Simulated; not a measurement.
Wanted: the native input for a run.

```yaml
Task: single point
Functional: PBE
Potentials_or_basis: all-electron LAPW, scalar-relativistic
Cutoff: 324 eV (chosen from the basis error)
Basis_error_allowed: 0.001 eV/atom
k_mesh: 12 × 12 × 12
Occupations: fermi-dirac, width 0.05 eV
Spin: collinear spin, ferromagnetic start
Starting_moments: "[1.0, 0.0] μB"
```

Crystal: NiH.

```
Ni H
1.0
     0.00000    1.83867    1.83867
     1.83867    0.00000    1.83867
     1.83867    1.83867    0.00000
Ni H
1 1
Direct
  0.00000 0.00000 0.00000
  0.50000 0.50000 0.50000
```

The cell comes from a database or a generator and needn't be the stable form of this composition.

One way to write it, as run:

input.yaml

```yaml
crystal:
  lattice:
    - [0.0, 1.8386712457, 1.8386712457]
    - [1.8386712457, 0.0, 1.8386712457]
    - [1.8386712457, 1.8386712457, 0.0]
  atoms:
    - { symbol: Ni, position: [0.0, 0.0, 0.0], spin: 1.0 }
    - { symbol: H, position: [0.5, 0.5, 0.5] }
kpoints:
  mp_grid: { grid: [12, 12, 12] }
scf:
  occupations: { method: fermi_dirac, width: 0.05 }
hamiltonian:
  xc: pbe
  pseudopotentials: { kind: all_electron, lapw: { basis_error: 0.001 } }
magnetization:
  spin_polarized: true
output:
  forces: true
  stress: true
  eigenvalues: true
  populations: true
```

Potentials or basis: all-electron LAPW, scalar-relativistic.

The run is started by

```sh
$ dft run input.yaml --threads 2 --pin off --max-ram 5120MiB --backend cpu --events-out ev --progress --plain --runs-dir out
```

Results of the run:

```yaml
Pressure: 7.9 GPa
Band_gap_on_the_k_mesh: none (metal or under the smearing width)
Net_moment: 0.00 μB per cell
Absolute_moment: 0.00 μB per cell
Loewdin_charges: Ni +0.43; H -0.23 e
```

Caveat: the atomic charges don't sum to the cell's charge; the starting moments weren't kept.

It took 15 s on 2 threads of AMD EPYC 7R43 64-Core Processor (Zen 3) (shared host), peak memory 0.4 GiB.
